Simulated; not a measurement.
Relaxed structure of H2S on the (100) surface of Ag, one molecule per 33.2 Å² (the molecule's atoms stand last):

```xyz
19
Lattice="5.7607 0.0000 0.0000 0.0000 5.7607 0.0000 0.0000 0.0000 24.8594" Properties=species:S:1:pos:R:3 pbc="T T T"
Ag    1.4402    1.4402    8.0000
Ag    1.4402    4.3205    8.0000
Ag    4.3205    1.4402    8.0000
Ag    4.3205    4.3205    8.0000
Ag    2.8803    2.8803   10.0367
Ag    2.8803    0.0000   10.0367
Ag    0.0000    2.8803   10.0367
Ag    0.0000    0.0000   10.0367
Ag    4.3154    4.3125   12.1020
Ag    4.3156    1.4465   12.0969
Ag    1.4456    4.3124   12.1023
Ag    1.4454    1.4467   12.0948
Ag    0.0010    0.0011   14.1353
Ag    0.0013    2.8719   14.1169
Ag    2.8794    0.0111   14.1001
Ag    2.8791    2.8568   14.1831
S     2.9182    3.4563   16.8799
H     2.0284    4.4611   16.6695
H     3.9672    4.2965   16.6920
```

Method: DFT PBE+D3(BJ), scalar-relativistic, plane waves, PAW. Settings: cutoff 420 eV, Γ-centred mesh 3×3×1 on the computed 19-atom cell, Gaussian smearing of 0.10 eV; no spin polarisation. A dipole correction removes the field between periodic images along c.

The slab and the molecular layer are also computed alone at these places.

(1) How does the adsorption energy per molecule split into interaction and deformation?

(2) How much charge moves across the plane at z = 15.43 Å, midway between slab and molecule?

Answers

(1) E_ads = -0.486 eV: interaction of the rigid parts -0.487 eV, deformation of the slab +0.013 eV, deformation of the molecule with its lateral interactions -0.012 eV.

(2) About 0.03 electrons a cell move down to the slab; half the integral of |Δρ| is 0.25 e.

Cost: 6 runs of about 33 core-minutes in all, on AMD EPYC 9R45 (Zen 5) (shared hosts).